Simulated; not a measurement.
A relaxation computed with an electronic-structure code, from input to last step.

```yaml
crystal:
  lattice:
    - [3.1294151553, 0.0, 0.0]
    - [-1.5647075777, 2.7101530235, 0.0]
    - [0.0, 0.0, 4.9119921188]
  atoms:
    - { symbol: Ta, position: [0.3333333333, 0.6666666667, 0.2528875965] }
    - { symbol: Ta, position: [0.6666666667, 0.3333333333, 0.7471124035] }
    - { symbol: C, position: [0.0, 0.0, 0.0] }
basis:
  ecutwfc: 420
kpoints:
  mp_grid: { grid: [15, 15, 8] }
hamiltonian:
  xc: pbe
scf:
  occupations: { method: gaussian, width: 0.1 }
output:
  forces: true
  stress: true
  eigenvalues: true
relax:
  adjacent_minimum: "off"
  f_tol: 0.008
  max_steps: 40
  cell: { stress_tol: 0.015, fix: [c, angles] }
```

```bash
dft run input.yaml --threads 1 --pin off --max-ram 1331MiB --backend cpu --events-out ev --progress --plain --runs-dir out
```

Level of theory: DFT PBE, scalar-relativistic, plane waves, PAW.

Of 6 frames 5 are shown, positions in Å and forces in eV/Å; the SCF threshold varies from step to step. Steps run on the plane waves of an earlier cell, with a Pulay correction in the pressure. The basis is chosen afresh for the last frame, the zero of the energies, and at times for earlier ones too; energy and pressure step there, also at an unchanged geometry. The mark taken_back stands on steps that the optimiser undid.

```xyz
3
Lattice="3.1294 0.0000 0.0000 -1.5647 2.7102 0.0000 0.0000 0.0000 4.9120" Properties=species:S:1:pos:R:3:forces:R:3 pbc="T T T" step=1 free_energy_over_end_meV_per_atom=0.04 pressure_GPa=1.54
Ta    0.0000    1.8068    1.2422    0.0000    0.0000    0.0596
Ta    1.5647    0.9034    3.6698    0.0000    0.0000   -0.0596
C     0.0000    0.0000    0.0000    0.0000    0.0000    0.0000
3
Lattice="3.1233 0.0000 0.0000 -1.5616 2.7048 0.0000 0.0000 0.0000 4.9120" Properties=species:S:1:pos:R:3:forces:R:3 pbc="T T T" step=2 free_energy_over_end_meV_per_atom=0.36 pressure_GPa=2.17 taken_back
Ta    0.0000    1.8032    1.2498    0.0000    0.0000   -0.1581
Ta    1.5616    0.9016    3.6622    0.0000    0.0000    0.1581
C     0.0000    0.0000    0.0000    0.0000    0.0000    0.0000
3
Lattice="3.1293 0.0000 0.0000 -1.5647 2.7101 0.0000 0.0000 0.0000 4.9120" Properties=species:S:1:pos:R:3:forces:R:3 pbc="T T T" step=3 free_energy_over_end_meV_per_atom=0.00 pressure_GPa=1.43
Ta    0.0000    1.8067    1.2443    0.0000    0.0000   -0.0065
Ta    1.5647    0.9034    3.6677    0.0000    0.0000    0.0065
C     0.0000    0.0000    0.0000    0.0000    0.0000    0.0000
3
Lattice="3.1287 0.0000 0.0000 -1.5644 2.7096 0.0000 0.0000 0.0000 4.9120" Properties=species:S:1:pos:R:3:forces:R:3 pbc="T T T" step=4 free_energy_over_end_meV_per_atom=-0.01 pressure_GPa=1.54
Ta    0.0000    1.8064    1.2442    0.0000    0.0000   -0.0002
Ta    1.5644    0.9032    3.6678    0.0000    0.0000    0.0002
C     0.0000    0.0000    0.0000    0.0000    0.0000    0.0000
3
Lattice="3.1288 0.0000 0.0000 -1.5644 2.7096 0.0000 0.0000 0.0000 4.9120" Properties=species:S:1:pos:R:3:forces:R:3 pbc="T T T" step=6 free_energy_over_end_meV_per_atom=0.00 pressure_GPa=1.52
Ta    0.0000    1.8064    1.2441    0.0000    0.0000    0.0002
Ta    1.5644    0.9032    3.6679    0.0000    0.0000   -0.0002
C     0.0000    0.0000    0.0000    0.0000    0.0000    0.0000
```

Spin–orbit coupling is left out, which can shift energies with elements as heavy as these.

The PBE cell relaxation behind this (3 atoms in its input) took 86 s of wall time on one thread (processor not recorded). The program was a development build.
